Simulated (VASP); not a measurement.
An input for VASP 6.6.1 (Pa):

Contents of run.py:

```python
from ase.calculators.vasp import Vasp
from ase.eos import EquationOfState
from ase.io import Trajectory
from ase.spacegroup import crystal
from ase.units import GPa

atoms = crystal(
    ['Pa'],
    basis=[[0.0, 0.0, 0.0]],
    spacegroup=139,
    setting=1,
    cellpar=[3.925, 3.925, 3.238, 90.0, 90.0, 90.0],
    primitive_cell=True,
)
calc = Vasp(
    directory='calc',
    xc='r2scan',
    pp='PBE',
    setups='recommended',
    prec='Accurate',
    encut=520,
    ediff=1e-07,
    ismear=0,
    sigma=0.05,
    lreal=False,
    lasph=True,
    nelm=61,
    algo='Normal',
    isif=2,
    lwave=False,
    lcharg=False,
    lnoncollinear=True,
    magmom=[[0.0, 0.0, 0.0]],
    lorbit=11,
    lsorbit=True,
    gga_compat=False,
    lmaxmix=6,
    lmixtau=True,
    ivdw=12,
    vdw_s6=1.0,
    vdw_s8=0.78981345,
    vdw_a1=0.49484001,
    vdw_a2=5.73083694,
    kpts=[8, 8, 8],
    gamma=True,
    nbands=6,
)
atoms.calc = calc
cell = atoms.cell.copy()
volumes, energies = [], []
traj = Trajectory('eos.traj', 'w')
for x in [0.96, 0.98, 1.0, 1.02, 1.04, 1.06]:
    atoms.set_cell(cell * x ** (1 / 3), scale_atoms=True)
    volumes.append(atoms.get_volume())
    energies.append(atoms.get_potential_energy())
    traj.write(atoms)
    print(f'{x:5.2f} {volumes[-1]:12.5f} {energies[-1]:14.6f}')

v0, e0, B = EquationOfState(volumes, energies, eos='vinet').fit()
print(f'V0 = {v0:.4f} A^3, E0 = {e0:.6f} eV, B = {B / GPa:.2f} GPa')
```

Potentials or basis: VASP PAW PBE potentials, release 64 (Pa).

Command:

```bash
$ python run.py
```

**Question.** How does this run end?

**Answer.** The run stopped without a result. It printed:

Output:

```text
Traceback (most recent call last):
  ...
TypeError: unsupported format string passed to numpy.ndarray.__format__
```

Run time: the r2SCAN+D3(BJ) equation of state with spin-orbit coupling behind this lasted 2.1 s of wall time on one MPI rank of Intel Xeon Platinum 8559C (Emerald Rapids). The host was shared with other jobs, which can slow a run.
